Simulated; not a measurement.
The system is ScB2.

```
CELL_PARAMETERS angstrom
3.15000 0.00000 0.00000
-1.57500 2.72798 0.00000
0.00000 0.00000 3.52000
ATOMIC_POSITIONS crystal
Sc 0.00000 0.00000 0.00000
B 0.66667 0.33333 0.50000
B 0.33333 0.66667 0.50000
```

Base run:

- Program: an electronic-structure code
- Functional: LDA
- Potentials or basis: all-electron LAPW, scalar-relativistic
- Cutoff: 261 eV (chosen from the basis error)
- Basis error allowed: 0.002 eV/atom
- k mesh: 10 × 10 × 8
- Occupations: fermi-dirac, width 0.05 eV
- Spin: no spin polarisation

Its results: pressure -9.8 GPa.

Q: The run is repeated on the same cell with these changes: functional from LDA to r2SCAN. What comes out?

A: Pressure -0.8 GPa.

The runs don't all hold the same shells in valence.

Of two timed runs behind this (inputs of 3 atoms), the shorter needed 8.3 s of wall time and the longer 9 s, on 2 threads of Arm Neoverse V1. The hosts were shared with other jobs. The program was a development build.
